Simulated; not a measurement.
# ZnO with Te replacing O: field gradients at two levels of theory

Cell: a supercell of ZnO (wurtzite type, P6_3mc) built from a structure deposited in the COD, with the ions relaxed around the defect (PBE).

```
CELL_PARAMETERS angstrom
6.49862 0.00000 0.00000
-4.87396 8.44195 0.00000
0.00000 0.00000 10.41142
ATOMIC_POSITIONS crystal
Zn 0.14659 0.24257 0.27185
Zn 0.16092 0.22594 0.73384
Zn 0.18013 0.56263 0.25112
Zn 0.16963 0.55796 0.75770
Zn 0.12319 0.83665 0.27158
Zn 0.15832 0.87880 0.73210
Zn 0.72065 0.24998 0.27011
Zn 0.68017 0.22891 0.73440
Zn 0.65098 0.54271 0.24756
Zn 0.66664 0.55628 0.75803
Zn 0.67417 0.89501 0.24324
Zn 0.66697 0.88812 0.76056
Zn 0.33282 0.11030 0.93441
Zn 0.33309 0.10875 0.49561
Zn 0.32866 0.43937 0.99817
Zn 0.34023 0.45201 0.50582
Zn 0.33063 0.78158 0.00079
Zn 0.34394 0.77561 0.50391
Zn 0.83833 0.11812 0.00015
Zn 0.82473 0.10141 0.50240
Zn 0.83182 0.44086 0.00031
Zn 0.84208 0.45579 0.50468
Zn 0.83977 0.77924 0.00251
Zn 0.81771 0.77261 0.50265
Te 0.32692 0.10171 0.17379
O 0.33390 0.11062 0.69133
O 0.32629 0.44661 0.18801
O 0.33841 0.45120 0.69274
O 0.33977 0.77614 0.19013
O 0.34178 0.77592 0.69121
O 0.83598 0.11800 0.19103
O 0.82572 0.10260 0.68901
O 0.85201 0.45774 0.19068
O 0.84134 0.45441 0.69200
O 0.81291 0.76354 0.19190
O 0.82062 0.77407 0.69036
O 0.16442 0.22606 0.45776
O 0.15858 0.22692 0.92271
O 0.16931 0.55615 0.44057
O 0.16858 0.55739 0.94509
O 0.15898 0.87883 0.45746
O 0.15562 0.87616 0.92167
O 0.67736 0.22878 0.45658
O 0.68275 0.22874 0.92349
O 0.66457 0.55370 0.43804
O 0.66546 0.55423 0.94598
O 0.66668 0.88766 0.43436
O 0.66985 0.89161 0.94875
```

Atom numbers follow the list; atoms alike are taken as one site, whose name carries the number of the first.

First run. Computed with an electronic-structure code: DFT, PBE, plane waves and PAW, scalar-relativistic, 420 eV cutoff, Γ-centred 3×2×2 k-points, Fermi–Dirac smearing 0.01 eV.

| site | atom | V_zz (10²¹ V/m²) | η |
| --- | --- | --- | --- |
| Zn1 | 1 | 4.39 | 0.28 |
| Zn5 | 5 | 5.51 | 0.21 |
| Zn7 | 7 | 4.43 | 0.27 |
| Zn11 | 11 | -2.20 | 0.95 |
| Zn19 | 19 | -1.37 | 0.55 |
| Te | 25 | 5.91 | 0.54 |
| O27 | 27 | -2.34 | 0.78 |
| O28 | 28 | -0.88 | 0.53 |
| O29 | 29 | -3.25 | 0.95 |
| O31 | 31 | -5.16 | 0.78 |
| O33 | 33 | -1.97 | 0.83 |
| O35 | 35 | 2.71 | 0.94 |
| O37 | 37 | -2.15 | 0.57 |
| O38 | 38 | -3.44 | 0.93 |

Second run. The same atoms and settings, except that the functional is r2SCAN and the cutoff is 500 eV.

**Question.** Given the first result, estimate the second.

**Answer.** 

| site | atom | V_zz | η | change of V_zz |
| --- | --- | --- | --- | --- |
| Zn1 | 1 | 4.00 | 0.25 | -0.39 |
| Zn5 | 5 | 5.33 | 0.23 | -0.18 |
| Zn7 | 7 | 4.08 | 0.24 | -0.35 |
| Zn11 | 11 | -2.34 | 0.93 | -0.14 |
| Zn19 | 19 | -1.44 | 0.51 | -0.07 |
| Te | 25 | -8.32 | 0.89 | – |
| O27 | 27 | -2.48 | 0.74 | -0.14 |
| O28 | 28 | -0.89 | 0.44 | -0.01 |
| O29 | 29 | -3.40 | 0.90 | -0.15 |
| O31 | 31 | -5.99 | 0.66 | -0.83 |
| O33 | 33 | -2.04 | 0.80 | -0.07 |
| O35 | 35 | 2.72 | 0.99 | +0.01 |
| O37 | 37 | -2.23 | 0.53 | -0.08 |
| O38 | 38 | -3.53 | 0.89 | -0.09 |

The largest change of V_zz along a kept axis is on O31, from -5.16 to -5.99. The whole tensor moves most on Te, by 4.11 along its most changed direction. In per cent, |V_zz| changes by -9 to +6 on Zn, 0 to +16 on O (all sites that start above 2, bar those whose gradient vanishes or changes sign or whose main axis turns by over 40°). On Te the largest principal value lies along another axis in the second run, so the two V_zz can't be compared directly. The table leaves out 34 of the 48 sites, with |V_zz| up to 5.95; their tensors move by 0.09 at most along any direction. The statements above cover all sites. The first run finds no gap above 0.1 eV, the second does.

The defect repeats with the cell of 48 atoms, so it feels its images: sites between two images don't show the values beside a lone defect, and zeros or small values of η there can come from the images' arrangement. O and Zn carry a gradient in the pure host already, so the values there aren't the defect's effect alone. Without spin–orbit coupling the gradients at and beside Te can be off by some per cent, at some sites by more.
For the first run: The run isn't spin-polarised, and a state with spin may lie lower. The defect cell has no gap above 0.1 eV on its mesh, so the values can hang on the smearing and the k-mesh. The cell keeps the host's lattice, where the PBE pressure is 10 GPa.
For the second run: With these PAW files V_zz is typically within 2 to 3 % of all-electron values, but misses above 10 % occur on Zn. With a gap of 0.3 eV on this mesh, small gradients can still move by 0.1 × 10²¹ V/m² or more as the k-mesh gets denser.

Timing: of two timed runs behind this (inputs of 48 atoms), the shorter took 91 s of wall time and the longer 6.1 min, on 4 threads of Arm Neoverse V1 or Intel Xeon Platinum 8375C (Ice Lake). Launch command: `dft run input.yaml --threads 4 --pin off --max-ram 8192MiB --backend cpu --events-out ev --progress --plain --runs-dir out`. The machines were shared, so the times are rough. The program was a development build.
